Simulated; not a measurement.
Relaxing YS

Level of theory: DFT r2SCAN, scalar-relativistic, plane waves, PAW. Run with 500 eV cutoff, 14×14×14 k-mesh, Gaussian smearing of 0.10 eV, no spin polarisation.

What was changed in ScS: Sc → Y on all its sites, cell and atoms relaxed.

A cell with an odd number of electrons and no spin polarisation is a metal by construction and may be lower with spin.

Command:

```bash
dft run input.yaml --threads 1 --pin off --max-ram 1331MiB --backend cpu --events-out ev --progress --plain --runs-dir out
```

Input:

```yaml
crystal:
  lattice:
    - [0.0, 2.7321508225, 2.7321508225]
    - [2.7321508225, 0.0, 2.7321508225]
    - [2.7321508225, 2.7321508225, 0.0]
  atoms:
    - { symbol: "Y", position: [0.5, 0.5, 0.5] }
    - { symbol: S, position: [0.0, 0.0, 0.0] }
basis:
  ecutwfc: 500
kpoints:
  mp_grid: { grid: [14, 14, 14] }
hamiltonian:
  xc: r2scan
scf:
  occupations: { method: gaussian, width: 0.1 }
output:
  forces: true
  stress: true
  eigenvalues: true
relax:
  adjacent_minimum: "off"
  f_tol: 0.01
  max_steps: 60
  cell: { stress_tol: 0.1 }
```

F is the free energy. Steps run on the plane waves of an earlier cell, but the last one, and at times one on the way, on a freshly chosen basis, so a repeated geometry can differ a little in energy.

Steps:

| step | F − F(1) (eV) | largest force component (eV/Å) | V (Å³/atom) | P (GPa) |
| --- | --- | --- | --- | --- |
| 1 | 0.0000 | 0.000 | 20.395 | 3.61 |
| 2 | 0.0015 | 0.000 | 21.858 | -3.28 |
| 3 | -0.0150 | 0.000 | 21.083 | 0.05 |
| 4 | -0.0153 | 0.000 | 21.083 | 0.06 |

Relaxed structure:

```
CELL_PARAMETERS angstrom
0.00000 2.76256 2.76256
2.76256 0.00000 2.76256
2.76256 2.76256 0.00000
ATOMIC_POSITIONS crystal
Y 0.50000 0.50000 0.50000
S 0.00000 0.00000 0.00000
```

It takes space group Fm-3m (No. 225, cubic). The conventional cell has a = 5.525 Å, b = 5.525 Å, c = 5.525 Å, α = 90.00°, β = 90.00°, γ = 90.00°. Y (site symmetry m-3m) has 6 S at 2.76 Å as nearest neighbours. Around S (site symmetry m-3m) lie 6 Y at 2.76 Å.

The run converged. The run took of the order of 12 core-seconds.